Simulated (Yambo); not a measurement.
# TlCl (Pm-3m) in Yambo: convergence with bands in self energy

Aim: find how far bands in self energy must go before the results for TlCl settle, at PBEsol. This setting moves, with any that are tied to it; all else stays.

Everything below comes from runs of Yambo 5.3.0. Logs are shortened: lines on timing, memory, paths and dates and some standing lists are left out, and cuts for length are marked.

## Step 1: The crystal as given

It takes space group Pm-3m (No. 221, cubic). The conventional cell has a = 3.834 Å, b = 3.834 Å, c = 3.834 Å, α = 90.00°, β = 90.00°, γ = 90.00°. Tl (site symmetry m-3m) has 8 Cl at 3.32 Å as nearest neighbours. Around Cl (site symmetry m-3m) lie 8 Tl at 3.32 Å.

## Step 2: With bands in self energy 30

Contents of g0w03.in:

```
gw0
dyson
el_el_corr
rim_cut
HF_and_locXC
ppa
em1d
RandQpts= 1000000
RandGvec= 50 RL
EXXRLvcs= 62 Ry
VXCRLvcs= 62 Ry
Chimod= "HARTREE"
% BndsRnXp
 1 | 110 |
%
NGsBlkXp= 8 Ry
% LongDrXp
 1 | 1 | 1 |
%
PPAPntXp= 27.21138 eV
% GbndRnge
 1 | 30 |
%
GTermKind= "none"
DysSolver= "n"
ExtendOut
% QPkrange
 1 | 1 | 9 | 11 |
 4 | 4 | 9 | 11 |
%
```

Contents of scf.in:

```
&CONTROL
  calculation = 'scf'
  prefix = 'pwscf'
  outdir = './tmp'
  pseudo_dir = './pseudo'
/
&SYSTEM
  ibrav = 0
  nat = 2
  ntyp = 2
  ecutwfc = 62
  nbnd = 16
  occupations = 'smearing'
  smearing = 'fd'
  degauss = 0.00367493
  force_symmorphic = .true.
/
&ELECTRONS
  conv_thr = 4d-10
  electron_maxstep = 120
  mixing_beta = 0.5
/
ATOMIC_SPECIES
Tl   204.3800 Tl.upf
Cl    35.4500 Cl.upf
CELL_PARAMETERS angstrom
   3.8340000000    0.0000000000    0.0000000000
   0.0000000000    3.8340000000    0.0000000000
   0.0000000000    0.0000000000    3.8340000000
ATOMIC_POSITIONS crystal
Tl     0.0000000000    0.0000000000    0.0000000000
Cl     0.5000000000    0.5000000000    0.5000000000
K_POINTS automatic
8 8 8 0 0 0
```

Contents of nscf.in:

```
&CONTROL
  calculation = 'nscf'
  prefix = 'pwscf'
  outdir = './tmp'
  pseudo_dir = './pseudo'
/
&SYSTEM
  ibrav = 0
  nat = 2
  ntyp = 2
  ecutwfc = 62
  nbnd = 110
  occupations = 'fixed'
  force_symmorphic = .true.
/
&ELECTRONS
  conv_thr = 1d-08
  diago_full_acc = .true.
  diago_thr_init = 1d-06
/
ATOMIC_SPECIES
Tl   204.3800 Tl.upf
Cl    35.4500 Cl.upf
CELL_PARAMETERS angstrom
   3.8340000000    0.0000000000    0.0000000000
   0.0000000000    3.8340000000    0.0000000000
   0.0000000000    0.0000000000    3.8340000000
ATOMIC_POSITIONS crystal
Tl     0.0000000000    0.0000000000    0.0000000000
Cl     0.5000000000    0.5000000000    0.5000000000
K_POINTS automatic
6 6 6 0 0 0
```

Potentials or basis: PseudoDojo 0.4.1 SR PBEsol standard.

Command:

```bash
OMP_NUM_THREADS=1 pw.x -in scf.in > scf.out
OMP_NUM_THREADS=1 pw.x -in nscf.in > nscf.out
cd tmp/pwscf.save; p2y; mv SAVE ../..; cd ../..
OMP_NUM_THREADS=1 yambo
mkdir -p g0w03; ln -s $PWD/g0w00/ndb.pp* g0w03/
mkdir -p g0w03; ln -s $PWD/g0w00/ndb.RIM g0w03/
OMP_NUM_THREADS=1 yambo -F g0w03.in -J g0w03 -C g0w03_out
```

The run converged. Its results:

* Band gap on the k mesh, mean-field level: 1.94 eV, direct
* Quasiparticle gap: 2.95 eV
* Least direct quasiparticle gap: 2.95 eV
* Quasiparticle gap at Γ: 10.91 eV
* Band gap of the same states before the correction: 1.94 eV

## Step 3: With bands in self energy 50

Contents of g0w04.in:

```
gw0
dyson
el_el_corr
rim_cut
HF_and_locXC
ppa
em1d
RandQpts= 1000000
RandGvec= 50 RL
EXXRLvcs= 62 Ry
VXCRLvcs= 62 Ry
Chimod= "HARTREE"
% BndsRnXp
 1 | 110 |
%
NGsBlkXp= 8 Ry
% LongDrXp
 1 | 1 | 1 |
%
PPAPntXp= 27.21138 eV
% GbndRnge
 1 | 50 |
%
GTermKind= "none"
DysSolver= "n"
ExtendOut
% QPkrange
 1 | 1 | 9 | 11 |
 4 | 4 | 9 | 11 |
%
```

scf.in is that of step 2.

nscf.in is that of step 2.

Potentials or basis: PseudoDojo 0.4.1 SR PBEsol standard.

Command:

```bash
OMP_NUM_THREADS=1 pw.x -in scf.in > scf.out
OMP_NUM_THREADS=1 pw.x -in nscf.in > nscf.out
cd tmp/pwscf.save; p2y; mv SAVE ../..; cd ../..
OMP_NUM_THREADS=1 yambo
mkdir -p g0w04; ln -s $PWD/g0w00/ndb.pp* g0w04/
mkdir -p g0w04; ln -s $PWD/g0w00/ndb.RIM g0w04/
OMP_NUM_THREADS=1 yambo -F g0w04.in -J g0w04 -C g0w04_out
```

The run converged. Its results:

- Band gap on the k mesh, mean-field level: 1.94 eV, direct
- Quasiparticle gap: 3.07 eV
- Least direct quasiparticle gap: 3.07 eV
- Quasiparticle gap at Γ: 10.92 eV
- Band gap of the same states before the correction: 1.94 eV

## Step 4: With bands in self energy 110

Contents of g0w01.in:

```
gw0
dyson
el_el_corr
rim_cut
HF_and_locXC
ppa
em1d
RandQpts= 1000000
RandGvec= 50 RL
EXXRLvcs= 62 Ry
VXCRLvcs= 62 Ry
Chimod= "HARTREE"
% BndsRnXp
 1 | 110 |
%
NGsBlkXp= 8 Ry
% LongDrXp
 1 | 1 | 1 |
%
PPAPntXp= 27.21138 eV
% GbndRnge
 1 | 110 |
%
GTermKind= "none"
DysSolver= "n"
ExtendOut
% QPkrange
 1 | 1 | 9 | 11 |
 4 | 4 | 9 | 11 |
%
```

scf.in is that of step 3.

nscf.in is that of step 3.

Potentials or basis: PseudoDojo 0.4.1 SR PBEsol standard.

Command:

```bash
OMP_NUM_THREADS=1 pw.x -in scf.in > scf.out
OMP_NUM_THREADS=1 pw.x -in nscf.in > nscf.out
cd tmp/pwscf.save; p2y; mv SAVE ../..; cd ../..
OMP_NUM_THREADS=1 yambo
mkdir -p g0w01; ln -s $PWD/g0w00/ndb.pp* g0w01/
mkdir -p g0w01; ln -s $PWD/g0w00/ndb.RIM g0w01/
OMP_NUM_THREADS=1 yambo -F g0w01.in -J g0w01 -C g0w01_out
```

Yambo's report:

```text
[... sections 02.01 to 02.04 as in the set-up run ...]

  [02.05] Energies & Occupations
  ==============================

  [X] === General ===
  [X] Electronic Temperature                        :  0.000000  0.000000 [eV K]
  [X] Bosonic    Temperature                        :  0.000000  0.000000 [eV K]
  [X] Finite Temperature mode                       : no
  [X] El. density                                   :  0.35487E+24 [cm-3]
  [X] Fermi Level                                   :  5.285463 [eV]

  [X] === Gaps and Widths ===
  [X] Conduction Band Min                           :  1.941056 [eV]
  [X] Valence Band Max                              :  0.000000 [eV]
  [X] Filled Bands                                  :  10
  [X] Empty Bands                                   :   11  110
  [X] Direct Gap                                    :  1.941056 [eV]
  [X] Direct Gap localized at k                     :   4
  [X] Indirect Gap                                  :  1.941056 [eV]
  [X] Indirect Gap between kpts                     :   4   4
  [X] Last valence band width                       :  2.034371 [eV]
  [X] 1st conduction band width                     :  5.689202 [eV]

 [03] Transferred momenta grid and indexing
 ==========================================

 IBZ Q-points                                      :  20
 BZ  Q-points                                      :  216

 K/Q-points units:
 rlu = crystal or reduced units; cc = cartesian coordinates; iku = interal k-units

 Q [ 1]         [rlu]:  0.000000  0.000000  0.000000
 Q [ 2]         [rlu]:  0.000000  0.000000  0.166667
 Q [ 3]         [rlu]:  0.000000  0.000000  0.333333
 Q [ 4]         [rlu]:  0.000000  0.000000 -0.500000
 Q [ 5]         [rlu]:  0.000000  0.166667  0.166667
 Q [ 6]         [rlu]:  0.000000  0.166667  0.333333
 Q [ 7]         [rlu]:  0.000000  0.166667 -0.500000
 Q [ 8]         [rlu]:  0.000000  0.333333  0.333333
 Q [ 9]         [rlu]:  0.000000  0.333333 -0.500000
 Q [10]         [rlu]:  0.000000 -0.500000 -0.500000
 Q [11]         [rlu]:  0.166667  0.166667  0.166667
 Q [12]         [rlu]:  0.166667  0.166667  0.333333
 Q [13]         [rlu]:  0.166667  0.166667 -0.500000
 Q [14]         [rlu]:  0.166667  0.333333  0.333333
 Q [15]         [rlu]:  0.166667  0.333333 -0.500000
 Q [16]         [rlu]:  0.166667 -0.500000 -0.500000
 Q [17]         [rlu]:  0.333333  0.333333  0.333333
 Q [18]         [rlu]:  0.333333  0.333333 -0.500000
 Q [19]         [rlu]:  0.333333 -0.500000 -0.500000
 Q [20]         [rlu]: -0.500000 -0.500000 -0.500000

 [04] Coloumb potential Random Integration (RIM)
 ===============================================

 Summary of Coulomb integrals for non-metallic bands |Q|[au] RIM/Bare

 Q [1] 0.100000E-4 0.984904 * Q [2] 0.144537 1.050352
 Q [5] 0.204406 1.050781 * Q [11] 0.250345 1.035868
 Q [3] 0.289073 1.019278 * Q [6] 0.323194 1.018105
 Q [12] 0.354041 1.015869 * Q [8] 0.408811 1.012171
[... 71 lines left out ...]
  Corrections @ K [1] :  [eV]
 <9|nlXC|9> = -18.07020 -0.14124E-18 <9|lXC|9> = -13.59153  0.18882E-15
 <10|nlXC|10> = -18.07020  0.16669E-17 <10|lXC|10> = -13.59153 -0.27015E-21
 <11|nlXC|11> = -3.879582 -0.23067E-18 <11|lXC|11> = -8.653425 -0.30428E-32

  Corrections @ K [4] :  [eV]
 <9|nlXC|9> = -18.50860  0.39318E-17 <9|lXC|9> = -14.25801 -0.29588E-19
 <10|nlXC|10> = -17.20232 -0.17782E-16 <10|lXC|10> = -14.31007 -0.35433E-16
 <11|nlXC|11> = -6.243032  0.15119E-17 <11|lXC|11> = -9.019302  0.47205E-16

 [08] Dyson equation: Newton solver
 ==================================

  [08.01] G0W0 (W PPA)
  ====================

  [  GW  ] Bands range     :    1  110
  [GW/PPA] G damping       :  0.100000 [eV]

  QP @ state[ 1 ] K range:  1  1
  QP @ state[ 1 ] b range:   9  11
  QP @ state[ 2 ] K range:   4   4
  QP @ state[ 2 ] b range:   9  11
[... 67 lines left out ...]
   :: Time ordering fails/rest    :  0.497873
   :: Mean rel dev of PP cond     :  0.252416
   Current Q-pt index             :  18
   :: PP condition fails/total    :  0.258473
   :: Time ordering fails/rest    :  0.501268
   :: Mean rel dev of PP cond     :  0.258444
   Current Q-pt index             :  19
   :: PP condition fails/total    :  0.258404
   :: Time ordering fails/rest    :  0.503205
   :: Mean rel dev of PP cond     :  0.258373
   Current Q-pt index             :  20
   :: PP condition fails/total    :  0.250675
   :: Time ordering fails/rest    :  0.502533
   :: Mean rel dev of PP cond     :  0.250638

  [08.02] QP properties and I/O
  =============================

  Legend (energies in eV)
  - B  : Band       - Eo  : bare energy
  - E  : QP energy  - Z   : Renormalization factor
  - So : Sc(Eo)     - S   : Sc(E)
  - dSp: Sc derivative precision

  - lXC: Local XC (Perdew, Burke & Ernzerhof SOL(X)+Perdew, Burke & Ernzerhof SOL(C))
  -nlXC: non-Local XC (Hartree-Fock)

  QP [eV] @ K [1] (iku):  0.000000  0.000000  0.000000
   B=9 Eo= -1.53 E= -2.71 E-Eo= -1.17 Re(Z)=0.78 Im(Z)=-0.154952E-2 nlXC= -18.0702 lXC= -13.5915 So=  2.97964
   B=10 Eo= -1.53 E= -2.71 E-Eo= -1.17 Re(Z)=0.78 Im(Z)=-0.154844E-2 nlXC= -18.0702 lXC= -13.5915 So=  2.97924
   B=11 Eo=  7.63 E=  8.23 E-Eo=  0.60 Re(Z)=0.81 Im(Z)=-0.032643 nlXC=-3.879582 lXC=-8.653425 So=-4.029644

  QP [eV] @ K [4] (iku):  0.000000  0.000000 -0.500000
   B=9 Eo= -1.09 E= -2.17 E-Eo= -1.08 Re(Z)=0.78 Im(Z)=-0.143385E-2 nlXC= -18.5086 lXC= -14.2580 So=  2.87132
   B=10 Eo=  0.00 E= -1.13 E-Eo= -1.13 Re(Z)=0.80 Im(Z)=-0.125215E-2 nlXC= -17.2023 lXC= -14.3101 So=  1.48309
   B=11 Eo=  1.94 E=  2.06 E-Eo=  0.12 Re(Z)=0.83 Im(Z)=-0.108879E-2 nlXC= -6.24303 lXC= -9.01930 So= -2.63106

  [WR./g0w01//ndb.QP]-------------------------------------------------------------
   Lattice constants                                :  7.245210  7.245210  7.245210
   Coulomb cutoff potential                         : none
   Electronic Temperature                           :  0.000000 [K]
   Bosonic    Temperature                           :  0.000000 [K]
   Green`s function   energies                      : Perdew, Burke & Ernzerhof SOL(X)+Perdew, Burke & Ernzerhof SOL(C)
   wavefunctions                                    : Perdew, Burke & Ernzerhof SOL(X)+Perdew, Burke & Ernzerhof SOL(C)
   PPA    diel. fun.  energies                      : Perdew, Burke & Ernzerhof SOL(X)+Perdew, Burke & Ernzerhof SOL(C)
   wavefunctions                                    : Perdew, Burke & Ernzerhof SOL(X)+Perdew, Burke & Ernzerhof SOL(C)
   QP tot states                                    :   6
   GW solver                                        : Newton
   GW approximation                                 : PPA
   PPA imaginary Energy                             :  27.21138 ev
   RIM G`s                                          :   57
   RIM random pts                                   :  1000000
   dS/dw steps                                      :  2
   dS/dw step                                       :  0.100000 ev
   X G`s                                            :  171 used
   X G`s                                            :  171 disk
   X bands                                          :    1  110
   X poles                                          :  100.0000 o/o
   X e/h E range                                    : -1.000000 -1.000000 ev
   X Hxc Kernel                                     : HARTREE
   X BZ energy Double Grid                          : no
   X Optical Averaged directions                    : none
   Sc/G bands                                       :    1  110
   Sc/G damping                                     :  0.100000 ev
   Sc bands terminator                              : no
   Sx RL components                                 :   3191

   QP @ state[ 1 ] K range                          :  1  1
   QP @ state[ 1 ] b range                          :   9  11
   QP @ state[ 2 ] K range                          :   4   4
   QP @ state[ 2 ] b range                          :   9  11
   GF energies kind                                 : Perdew, Burke & Ernzerhof SOL(X)+Perdew, Burke & Ernzerhof SOL(C)
   GF WF`s kind                                     : Perdew, Burke & Ernzerhof SOL(X)+Perdew, Burke & Ernzerhof SOL(C)
   Xs energies kind                                 : Perdew, Burke & Ernzerhof SOL(X)+Perdew, Burke & Ernzerhof SOL(C)
   Xs WF`s kind                                     : Perdew, Burke & Ernzerhof SOL(X)+Perdew, Burke & Ernzerhof SOL(C)
```

What came out:

```yaml
Band_gap_on_the_k_mesh_mean-field_level: 1.94 eV, direct
Quasiparticle_gap: 3.19 eV
Least_direct_quasiparticle_gap: 3.19 eV
Quasiparticle_gap_at_Γ: 10.94 eV
Band_gap_of_the_same_states_before_the_correction: 1.94 eV
```

## Step 5: Summary

```csv
bands in self energy,quasiparticle gap at the points computed (eV)
30,2.945
50,3.074
110,3.189
```

Not settled before the last step: the quasiparticle gap at the points computed (to 0.05 eV). The tightest run that finished is the yardstick and may itself not be fully converged.

Caveats: the potentials hold a filled d shell without the s and p states of that shell, which can shift GW gaps by tenths of an eV, either way; this version prints the column dSc/dw multiplied by 27.2; spin-orbit coupling is left out, which as a rule narrows the gap of such compounds by several tenths of an eV.

Run times: 3 timed runs behind this (inputs of 2 atoms) took 48 s to 2.6 min of wall time each, on one thread of Arm Neoverse V1. The hosts were shared with other jobs. The ground-state runs before Yambo's aren't counted.
